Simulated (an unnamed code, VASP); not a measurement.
**Ti2O in VASP and in the unnamed code**

```xyz
3
Lattice="2.9194 0.0000 0.0000 -1.4597 2.5283 0.0000 0.0000 0.0000 4.7130" Properties=species:S:1:pos:R:3 pbc="T T T"
Ti    0.0000    1.6855    3.3993
Ti    1.4597    0.8428    1.3137
O     0.0000    0.0000    0.0000
```

Alike in both runs: task band structure; functional revPBE; k mesh 10 × 10 × 6; occupations fermi-dirac, width 0.05 eV; no spin polarisation.

```csv
,VASP,unnamed code
version,VASP 6.6.1,unnamed code
potentials or method,"VASP PAW PBE potentials, release 64 (Ti_sv, O)",unnamed-code PAW
plane-wave cutoff (eV),520,420
valence electrons in the cell,30,30
```

|  | VASP | unnamed code | unnamed code less VASP |
| --- | --- | --- | --- |
| gap on the k mesh at the Fermi level (eV) | none | none | - |
| pressure (GPa) | 15.6 | 15.4 | -0.18 |
| largest component of the traceless stress (GPa) | 4.32 | 4.30 | -0.020 |
| rms of the force components (eV/Å) | 0.456 | 0.481 | +0.0245 |

Atom by atom the forces differ by 0.024 eV/Å (rms over components). A gap of «none» marks a metal or a gap that the smearing closes.

Caveats: semilocal functionals often make such compounds metallic where correlation or magnetic order opens a gap, which also shifts bond lengths; the PAW data sets were made with another functional, which shifts forces and pressure a little (VASP); the pressure holds a Pulay correction of +0.3 GPa for the finite cutoff (unnamed code); the PAW data sets come from PBE, with cores solved anew for the run's functional, which leaves a small shift of forces and pressure (unnamed code); forces of over 1 eV/Å show positions far from the minimum, so gaps and moduli don't describe the material at rest (unnamed code).

Run times:

- unnamed code: 1.9 s of wall time on 2 threads of an AMD EPYC 9R45 (Zen 5), started by `dft run input.yaml --threads 2 --pin off --max-ram 5632MiB --backend cpu --events-out ev --progress --plain --runs-dir out`.

Each time is that of a single run on a shared host, so it is rough. A run may also have computed things that aren't shown. The unnamed code was a development build. These times show the scale of the cost.
